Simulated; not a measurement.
**Mg: frozen-core PAW against all-electron methods**

```
Mg
1.0
     3.20927    0.00000    0.00000
    -1.60464    2.77931    0.00000
     0.00000    0.00000    5.21033
Mg
2
Direct
  0.33333 0.66667 0.25000
  0.66667 0.33333 0.75000
```

Atom numbers follow the list: Mg1, Mg2.

The cell is COD entry 9008506, as deposited and not checked against the literature; nothing was relaxed.

Levels of theory: DFT, r2SCAN, PAW with the program's default frozen-core files, scalar-relativistic; DFT, r2SCAN, all-electron LAPW, scalar-relativistic.

For PAW: a Γ-centred 12×12×7 k mesh, Fermi–Dirac smearing of 0.08 eV, cutoff 500 eV, no spin polarisation; the PAW files were made with PBE, and the program remakes their frozen cores for this functional. LAPW targets a basis error of 0.5 meV/atom. The runs share mesh, smearing and spin set-up. Plane-wave (PAW) pressures include the program's estimate of the Pulay term.

Stress and pressure are positive in compression.

Levels count from the Fermi level.

PAW results:

```csv
quantity,PAW
pressure (GPa),-1.10
stress xx (GPa),-0.82
stress zz (GPa),-1.66
highest filled level at H (eV),-44.067
lowest empty level at H (eV),0.215
highest filled level at L (eV),-0.344
highest filled level at M (eV),-2.144
lowest empty level at M (eV),2.839
```

(1) What does all-electron LAPW give for the same quantities?

## Answers

(1) 
| quantity | LAPW |
| --- | --- |
| pressure (GPa) | -1.11 |
| stress xx (GPa) | -0.83 |
| stress zz (GPa) | -1.68 |
| highest filled level at H (eV) | -44.198 |
| lowest empty level at H (eV) | 0.215 |
| highest filled level at L (eV) | -0.345 |
| highest filled level at M (eV) | -2.146 |
| lowest empty level at M (eV) | 2.842 |

Timing: of two timed runs behind this (inputs of 2 atoms), the shorter needed 5 s of wall time and the longer 6.6 s, on one thread (processor not recorded). The program was a development build.
